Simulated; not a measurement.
Zr2Si single point

input.yaml

```yaml
crystal:
  lattice:
    - [-3.30596697, 3.30596697, 2.69862552]
    - [3.30596697, -3.30596697, 2.69862552]
    - [3.30596697, 3.30596697, -2.69862552]
  atoms:
    - { symbol: Si, position: [0.25, 0.25, 0.0] }
    - { symbol: Si, position: [0.75, 0.75, 0.0] }
    - { symbol: Zr, position: [0.667, 0.167, 0.834] }
    - { symbol: Zr, position: [0.167, 0.333, 0.5] }
    - { symbol: Zr, position: [0.333, 0.833, 0.166] }
    - { symbol: Zr, position: [0.833, 0.667, 0.5] }
  symmetry: { detect: false, tolerance: 0.0003 }
kpoints:
  mp_grid: { grid: [6, 6, 6], shift: [0, 0, 0] }
  band_path:
    path:
      - [0.0, 0.0, 0.0]
      - [0.0, 0.0, 0.5]
      - [-0.5, 0.5, 0.5]
      - [0.0, 0.0, 0.0]
      - [0.41658206, 0.41658206, -0.41658206]
      - [-0.41658206, 0.58341794, 0.41658206]
      - [-0.5, 0.5, 0.5]
      - [0.0, 0.0, 0.5]
      - [0.25, 0.25, 0.25]
      - [0.0, 0.5, 0.0]
      - [0.0, 0.0, 0.0]
    npoints: 6
magnetization:
  noncollinear: true
  spin_orbit: true
scf:
  occupations: { method: fermi_dirac }
  lower_state_search: "off"
  max_iter: 200
hamiltonian:
  pseudopotentials: { kind: paw_fr }
  xc: pbesol
basis:
  ecutwfc: 420
  fft_grid_basis: typed
output:
  forces: true
  stress: true
  eigenvalues: true
  bader: true
  populations: true
  elf: true
  write_potential: true
  volumetric_format: npy
  dos:
    e_range: [-12, 8]
    de: 0.05
    projected: { site_lists: { Si: [Si], Zr: [Zr] } }
    method: { smearing: { sigma: 0.1, scheme: gaussian } }
checkpoint:
  read: saved_state
```

The saved state is an earlier solution for the same cell, perhaps on another mesh. The state carries no moments; the state need not be the lowest.

Parts of the output:

```
Pseudopotentials: kind: paw_fr
Pseudopotential: Si, paw_fr, valence charge 4, recommended cutoff 420 eV (normal), Si.paw#standard-fr
Pseudopotential: Zr, paw_fr, valence charge 12, recommended cutoff 420 eV (normal), Zr.paw#standard-fr
Functional definition: PBEsol
  exchange = pbesol_x
  correlation = pbesol_c
Crystal: 6 atoms, lattice volume = 117.978 Å³
Basis set: ecut = 420 eV, 2273 PW (Γ), exchange–correlation on 80×80×80 points (8 copies of the dense FFT grid, shifted against one another)
Bands: 68, of which v1, the nominal top of the filled ones, is band 56 counted from 1 (55 counted from 0)
Symmetry: 1 space group operations
k-points: 216
Initial density: read from a saved state, or passed on in memory by an earlier SCF of this step, an earlier step, the calling program or the single point that the run made first
Functional: x = pbesol(κ = 0.804, μ = 0.1235), c = pbesol(β = 0.046)
SCF iter   1: F=—  Δρ=1.63e-3  dr2=9.74e-4  dr2_m=1.59e-12 (ungated)  |M|=2.08e-7 ∫|m|=1.67e-6 μB
SCF iter   2: F=—  Δρ=1.16e-3  dr2=5.42e-4  dr2_m=8.22e-13 (ungated)  |M|=3.09e-7 ∫|m|=9.76e-7 μB
SCF iter   3: F=—  Δρ=7.53e-5  dr2=6.35e-6  dr2_m=2.80e-13 (ungated)  |M|=1.15e-7 ∫|m|=8.68e-7 μB
SCF iter   4: F=—  Δρ=1.93e-5  dr2=1.17e-7  dr2_m=5.34e-14 (ungated)  |M|=2.19e-7 ∫|m|=4.15e-7 μB
SCF iter   5: F=-17765.7829 eV  Δρ=2.45e-6  dr2=7.24e-9  dr2_m=5.01e-15 (ungated)  |M|=7.30e-12 ∫|m|=3.89e-11 μB
Magnetization: |M| = 0.0000 μB,  M = (+0.0000,  0.0000,  0.0000) μB
Absolute magnetization: 0.0000 μB (∫|m|, with the PAW one-centre terms)
  site 0: m = (+0.0000,  0.0000, +0.0000) μB, |m| = 0.0000 μB  (R = 1.11 Å)
  site 1: m = (+0.0000,  0.0000,  0.0000) μB, |m| = 0.0000 μB  (R = 1.11 Å)
  site 2: m = ( 0.0000, +0.0000,  0.0000) μB, |m| = 0.0000 μB  (R = 1.16 Å)
  site 3: m = (+0.0000, +0.0000,  0.0000) μB, |m| = 0.0000 μB  (R = 1.16 Å)
  site 4: m = (+0.0000,  0.0000,  0.0000) μB, |m| = 0.0000 μB  (R = 1.16 Å)
  site 5: m = (+0.0000, +0.0000,  0.0000) μB, |m| = 0.0000 μB  (R = 1.16 Å)
Free energy (F): -17765.7829 eV
Harris-Foulkes:  -17765.7829 eV  (|F-HF|=2.36e-9)
Internal energy: -17765.6382 eV  (E = F + TS)
E sigma→0 (E₀):  -17765.7106 eV
Entropy (-TS):   -0.1447 eV (-24.114 meV/atom)
Fermi energy:    13.0114 eV
--- Per-component energies (eV) ---
  E_band       = -354.4161
  E_kinetic    = 1414.2137
  E_local      = -2625.6196  (includes V_loc(G=0)·N_el)
  E_nonlocal   = 377.2099
  E_hartree    = 834.8628
  E_xc         = -753.8826
  E_vxc        = -858.5304  (∫ρ·V_xc dr)
  E_paw        = -12601.2159  (= ΣΔE_a)
  E_vpaw       = -331.4156  (= ΣTr[D̂ρ^β])
  E_aug_tail   = 0.0001  (compensation charges beyond the density's cutoff)
  E_ewald      = -4411.9357
  E_core_change = 0.7291  (= ΣΔE_core)
  E_smearing   = -0.1447  (= −TS)
--- Forces (eV/Å), atoms counted from 1 ---
  atom   1  Si     0.0000     0.0000     0.0000
  atom   2  Si     0.0000     0.0000     0.0000
  atom   3  Zr    -0.5317    -0.5317     0.0000
  atom   4  Zr     0.5317    -0.5317     0.0000
  atom   5  Zr     0.5317     0.5317     0.0000
  atom   6  Zr    -0.5317     0.5317     0.0000
--- Stress (GPa, compression-positive) ---
       -3.6420       0.0000       0.0000
        0.0000      -3.6420       0.0000
        0.0000       0.0000      -5.3021
  P = ⅓ Tr σ = -4.1954 GPa (-41.954 kbar)
--- Löwdin populations: 6 sites ---
  site symbol       q [e]
     0     Si      4.3116
     1     Si      4.3116
     2     Zr     11.7537
     3     Zr     11.7537
     4     Zr     11.7537
     5     Zr     11.7537
  spilling = 0.0065 (of n_electrons = 56.0000)
```

Origin: a database entry at a rescaled volume.

Time and hardware: the run behind this (6 atoms in its input) needed 3 min on 2 threads (processor not recorded). The program was a development build.
